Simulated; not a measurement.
# Ti (P6_3/mmc): notebook

Runs on Ti. Level: LDA. Tasks: single point, equation of state.

All numbers are computed with an electronic-structure code; they aren't measurements. Logs are shortened: lines on timing, memory, paths and dates and some standing lists are left out, and cuts for length are marked.

**1. Starting point**

Symmetry: P6_3/mmc, No. 194, hexagonal system. Conventional cell: a = 2.950 Å, b = 2.950 Å, c = 4.680 Å, α = 90.00°, β = 90.00°, γ = 120.00°. Ti (site symmetry -6m2) is surrounded by 12 Ti at 2.89 to 2.95 Å.

**2. Single point, LDA, 16.58 Å³/atom (volume scaled by 0.94)**

Input file input.yaml:

```yaml
crystal:
  lattice:
    - [2.8897790207, 0.0, 0.0]
    - [-1.4448895104, 2.5026220433, 0.0]
    - [0.0, 0.0, 4.5844629888]
  atoms:
    - { symbol: Ti, position: [0.6666666667, 0.3333333333, 0.75] }
    - { symbol: Ti, position: [0.3333333333, 0.6666666667, 0.25] }
kpoints:
  mp_grid: { grid: [10, 10, 6] }
scf:
  occupations: { method: fermi_dirac, width: 0.05 }
hamiltonian:
  xc: lda
  pseudopotentials: { kind: all_electron, lapw: { basis_error: 0.001 } }
output:
  forces: true
  stress: true
  eigenvalues: true
```

Potentials or basis: all-electron LAPW, scalar-relativistic.

On the command line:

```sh
$ dft run input.yaml --threads 1 --pin off --max-ram 3072MiB --backend cpu --events-out ev --progress --plain --runs-dir out
```

The log of the run:

```text
Warning: RAYON_NUM_THREADS=1 ignored (pool sized by the plan → 1); use --threads N
LAPW: plane waves up to 7.763 Å⁻¹, error target 1.0e-3 eV per atom; small_component_spin mean_spin; Ti in spheres of 1.418 Å, 12 of its electrons in bands, Dirac shells [] (how accurate: hamiltonian.pseudopotentials.lapw.basis_error, Limitations)
Engine: dft, aarch64-unknown-linux-gnu
Pseudopotentials: kind: all_electron
Pseudopotential: Ti, LAPW, valence charge 12, lapw/all_electron/scalar/gaussian/Ti, Koelling and Harmon's equation, gaussian nucleus
Functional definition: SPW92
  exchange = slater_x
  correlation = pw_c
Crystal: 2 atoms, lattice volume = 33.155 Å³
Basis set: ecut = 229.59083702578053 eV, 263 PW (Γ), exchange–correlation at level 2
Bands: 16, of which v1, the nominal top of the filled ones, is band 12 counted from 1 (11 counted from 0)
Symmetry: 24 space group operations
Space group: P63/mmc (ITA 194), of the structure as read, at distance tolerance 3.2e-5 Å
k-points: 56 of 600
Non-local potential: Ti, projectors of the file, none
Initial density: superposition of atomic densities (chi_scale 0.1, normalization cell)
Initial wavefunctions: plane waves of lowest kinetic energy (no species holds an atomic orbital)
Functional: x = slater, c = lda
iter 1 solved again at ethr=6.29e-4 eV; its pass at ethr=1.00e-1 eV (dr2=1.51e-1 eV) is discarded
SCF iter   1: F=—  HF=-46368.467782 eV  |F-HF|=—  |Δ(HF+E_count)|=         —  Δρ=2.52e-2  dr2=1.52e-1  ethr=6.29e-4  ⟨swp⟩=2.7  Hψ=6415  notcnv=0
preconditioner: auto → none  [metal: Δε(μ)=0.006 eV  Ē_g=3.183 eV  σ=0.050 eV  W_gap=0.03  n_scr=8 (ndim 8)  ℏωp=18.2 eV  f_vac=0.000  D(μ)=1.96/eV (n_scr^D=22)  sad-step TF]
SCF iter   2: F=—  HF=-46368.149222 eV  |F-HF|=—  |Δ(HF+E_count)|=   3.19e-1  Δρ=9.19e-3  dr2=2.80e-2  ethr=6.29e-4  ⟨swp⟩=3.0  Hψ=3328  notcnv=0
SCF iter   3: F=—  HF=-46368.127425 eV  |F-HF|=—  |Δ(HF+E_count)|=         —  Δρ=5.67e-3  dr2=9.22e-3  ethr=1.17e-4  ⟨swp⟩=2.2  Hψ=3031  notcnv=0
the basis was enlarged: its passes take 131.4 KiB over the memory plan, 1 of 1 planned eigensolver slots
iter 4 solved again at ethr=4.93e-7 eV; its pass at ethr=3.84e-5 eV (dr2=1.18e-4 eV) is discarded
SCF iter   4: F=—  HF=-46368.125470 eV  |F-HF|=—  |Δ(HF+E_count)|=   1.96e-3  Δρ=6.62e-4  dr2=1.18e-4  ethr=4.93e-7  ⟨swp⟩=2.0  Hψ=4683  notcnv=0
SCF iter   5: F=—  HF=-46368.125464 eV  |F-HF|=—  |Δ(HF+E_count)|=   6.02e-6  Δρ=6.83e-5  dr2=1.23e-6  ethr=4.93e-7  ⟨swp⟩=2.0  Hψ=2844  notcnv=0
SCF iter   6: F=-46368.125463 eV  HF=-46368.125463 eV  |F-HF|=3.72e-9  |Δ(HF+E_count)|=   5.77e-7  Δρ=3.86e-6  dr2=3.93e-9  ethr=5.14e-9  ⟨swp⟩=2.5  Hψ=2883  notcnv=0
SCF 1 converged in 6 iterations: F = -46368.125463 eV  dr2 = 3.93e-9
SCF converged after 6 iterations
Free energy (F): -46368.125463 eV
Harris-Foulkes:  -46368.125463 eV  (|F-HF|=3.72e-9)
Internal energy: -46368.105960 eV  (E = F + TS)
E sigma→0 (E₀):  -46368.115711 eV
Entropy (-TS):   -0.019503 eV (-9.752 meV/atom)
Fermi energy:    14.241248 eV
--- Per-component energies (eV) ---
  E_band       = -287.180928
  E_kinetic    = 46788.065633
  E_xc         = -2195.931909
  E_electrostatic = -90960.239684  (all electrons and nuclei)
  E_smearing   = -0.019503  (= −TS)
  E_closure    = 0.000000  (closes the sum)
  E_atoms      = -46353.114199  (free atoms, spherical and without spin; not in F)
  Σ components = -46368.125463   (vs F -46368.125463, Δ=0.00e0)
  Basis errors (estimates in eV, not in F): energy 1.2e-4 per atom: plane waves 8.6e-5 (4.4e-5 summed), levels above the bands 1.8e-16, relativity 2.8e-9, radial functions 3.3e-5, core shells 4.6e-8; eigenvalues (radial functions only) 9.9e-7; not estimated: angular momenta, meshes, grids; target (lapw.basis_error) 1.0e-3; muffin-tin radii Ti 1.418 Å
--- Forces (eV/Å), atoms counted from 1 ---
  atom   1  Ti    -0.00000000     0.00000000     0.00000000
  atom   2  Ti     0.00000000     0.00000000     0.00000000
  max |Σ_I F_I| component: 1.85e-17 eV/Å
--- Stress (GPa, compression-positive) ---
       -3.276027      -0.000000       0.000000
       -0.000000      -3.276027       0.000000
        0.000000       0.000000      -4.024431
  P = ⅓ Tr σ = -3.5255 GPa (-35.255 kbar)
--- Band table (eV; the first three rows and the last of 56) ---
  k-point 0: bands = ["-41.9060", "-41.7320", "-18.8863", "-18.1209", "-18.1209", "-18.0370", "-18.0019", "-18.0019", "8.0338", "11.4569", "15.0257", "15.0257", "15.1466", "15.2343", "15.5584", "15.5584"]
  k-point 1: bands = ["-41.8946", "-41.7438", "-18.8318", "-18.1130", "-18.1130", "-18.0965", "-18.0100", "-18.0100", "8.2772", "11.3582", "14.8285", "14.9243", "14.9243", "15.0126", "15.4279", "15.4279"]
  k-point 2: bands = ["-41.8631", "-41.7760", "-18.6811", "-18.2569", "-18.0913", "-18.0913", "-18.0318", "-18.0318", "8.9636", "10.8770", "14.3077", "14.6751", "14.8426", "14.8426", "15.1554", "15.1554"]
  k-point 55: bands = ["-41.7168", "-41.7168", "-18.6752", "-18.6752", "-18.4293", "-18.4293", "-18.1540", "-18.1540", "12.6507", "12.6507", "13.3939", "13.3939", "14.0714", "14.0714", "15.9586", "15.9586"]
```

It took 7.1 s on 1 thread of Arm Neoverse V2, shared host; peak memory 0.28 GiB.

What came out:

- Free energy: -46368.1255 eV
- Pressure: -3.5 GPa
- Band gap on the k mesh: none (metal or under the smearing width)

**3. Single point, LDA, 16.93 Å³/atom (volume scaled by 0.96)**

input.yaml: that of step 2 with these lines changed.

```diff
@@ -2,5 +2,5 @@
   lattice:
-    - [2.8897790207, 0.0, 0.0]
-    - [-1.4448895104, 2.5026220433, 0.0]
-    - [0.0, 0.0, 4.5844629888]
+    - [2.9101302477, 0.0, 0.0]
+    - [-1.4550651239, 2.5202467229, 0.0]
+    - [0.0, 0.0, 4.6167490031]
   atoms:
```

Potentials or basis: all-electron LAPW, scalar-relativistic.

On the command line:

```sh
$ dft run input.yaml --threads 1 --pin off --max-ram 3072MiB --backend cpu --events-out ev --progress --plain --runs-dir out
```

Wall time 7.2 s (1 thread of Arm Neoverse V2, shared host); peak memory 0.28 GiB.

Results (log left out):

* Free energy: -46368.1048 eV
* Pressure: -5.8 GPa
* Band gap on the k mesh: none (metal or under the smearing width)

**4. Single point, LDA, 17.28 Å³/atom (volume scaled by 0.98)**

input.yaml: that of step 3 with these lines changed.

```diff
@@ -2,5 +2,5 @@
   lattice:
-    - [2.9101302477, 0.0, 0.0]
-    - [-1.4550651239, 2.5202467229, 0.0]
-    - [0.0, 0.0, 4.6167490031]
+    - [2.9302007457, 0.0, 0.0]
+    - [-1.4651003729, 2.537628284, 0.0]
+    - [0.0, 0.0, 4.6485896576]
   atoms:
```

On the command line:

```sh
$ dft run input.yaml --threads 1 --pin off --max-ram 3072MiB --backend cpu --events-out ev --progress --plain --runs-dir out
```

Run time: 6.6 s. Hardware: 1 thread of Arm Neoverse V2, shared host; peak memory 0.27 GiB.

Results (log left out):

```
Free energy            : -46368.0746 eV
Pressure               : -7.9 GPa
Band gap on the k mesh : none (metal or under the smearing width)
```

**5. Single point, LDA, 17.64 Å³/atom**

input.yaml: that of step 4 with these lines changed.

```diff
@@ -2,5 +2,5 @@
   lattice:
-    - [2.9302007457, 0.0, 0.0]
-    - [-1.4651003729, 2.537628284, 0.0]
-    - [0.0, 0.0, 4.6485896576]
+    - [2.95, 0.0, 0.0]
+    - [-1.475, 2.5547749412, 0.0]
+    - [0.0, 0.0, 4.68]
   atoms:
```

On the command line:

```sh
$ dft run input.yaml --threads 1 --pin off --max-ram 3072MiB --backend cpu --events-out ev --progress --plain --runs-dir out
```

Wall time 7.2 s (1 thread of Arm Neoverse V2, shared host); peak memory 0.27 GiB.

Results (log left out):

* Free energy: -46368.0356 eV
* Pressure: -9.8 GPa
* Band gap on the k mesh: none (metal or under the smearing width)

**6. Single point, LDA, 17.99 Å³/atom (volume scaled by 1.02)**

input.yaml: that of step 5 with these lines changed.

```diff
@@ -2,5 +2,5 @@
   lattice:
-    - [2.95, 0.0, 0.0]
-    - [-1.475, 2.5547749412, 0.0]
-    - [0.0, 0.0, 4.68]
+    - [2.9695369932, 0.0, 0.0]
+    - [-1.4847684966, 2.5716944736, 0.0]
+    - [0.0, 0.0, 4.7109942807]
   atoms:
```

Potentials or basis: all-electron LAPW, scalar-relativistic.

On the command line:

```sh
$ dft run input.yaml --threads 1 --pin off --max-ram 3072MiB --backend cpu --events-out ev --progress --plain --runs-dir out
```

Wall time 7.2 s (1 thread of Arm Neoverse V2, shared host); peak memory 0.27 GiB.

Results (log left out):

```yaml
Free_energy: -46367.9887 eV
Pressure: -11.5 GPa
Band_gap_on_the_k_mesh: none (metal or under the smearing width)
```

**7. Single point, LDA, 18.34 Å³/atom (volume scaled by 1.04)**

input.yaml: that of step 6 with these lines changed.

```diff
@@ -2,5 +2,5 @@
   lattice:
-    - [2.9695369932, 0.0, 0.0]
-    - [-1.4847684966, 2.5716944736, 0.0]
-    - [0.0, 0.0, 4.7109942807]
+    - [2.9888202413, 0.0, 0.0]
+    - [-1.4944101206, 2.5883942563, 0.0]
+    - [0.0, 0.0, 4.7415860099]
   atoms:
```

On the command line:

```sh
$ dft run input.yaml --threads 1 --pin off --max-ram 3072MiB --backend cpu --events-out ev --progress --plain --runs-dir out
```

Run time: 7.2 s. Hardware: 1 thread of Arm Neoverse V2, shared host; peak memory 0.27 GiB.

It converged, with:

```yaml
Free_energy: -46367.9346 eV
Pressure: -13.0 GPa
Band_gap_on_the_k_mesh: none (metal or under the smearing width)
```

**8. Single point, LDA, 18.69 Å³/atom (volume scaled by 1.06)**

input.yaml: that of step 7 with these lines changed.

```diff
@@ -2,5 +2,5 @@
   lattice:
-    - [2.9888202413, 0.0, 0.0]
-    - [-1.4944101206, 2.5883942563, 0.0]
-    - [0.0, 0.0, 4.7415860099]
+    - [3.0078578261, 0.0, 0.0]
+    - [-1.5039289131, 2.6048812885, 0.0]
+    - [0.0, 0.0, 4.7717880089]
   atoms:
```

On the command line:

```sh
$ dft run input.yaml --threads 1 --pin off --max-ram 3072MiB --backend cpu --events-out ev --progress --plain --runs-dir out
```

Wall time 7.3 s (1 thread of Arm Neoverse V2, shared host); peak memory 0.27 GiB.

Results (log left out):

* Free energy: -46367.8740 eV
* Pressure: -14.4 GPa
* Band gap on the k mesh: none (metal or under the smearing width)

**9. Equation of state, LDA**

Potentials or basis: all-electron LAPW, scalar-relativistic.

This step only gathers the single runs of the series.

Results:

* Equilibrium volume: 16.10 Å³/atom (rough: see the caveat)
* Bulk modulus at fixed shape and positions: 126 GPa (rough)

Energy against volume, from the lowest point:
```csv
volume (Å³/atom),energy (meV/atom)
16.577,0.00
16.930,10.33
17.283,25.43
17.636,44.93
17.988,68.39
18.341,95.43
18.694,125.71
```

Caveat: the minimum lies near or beyond the end of the volumes run; the cell was scaled at fixed shape and fractional positions, which overstates the stiffness of a crystal with free parameters, most of all of layers and chains.
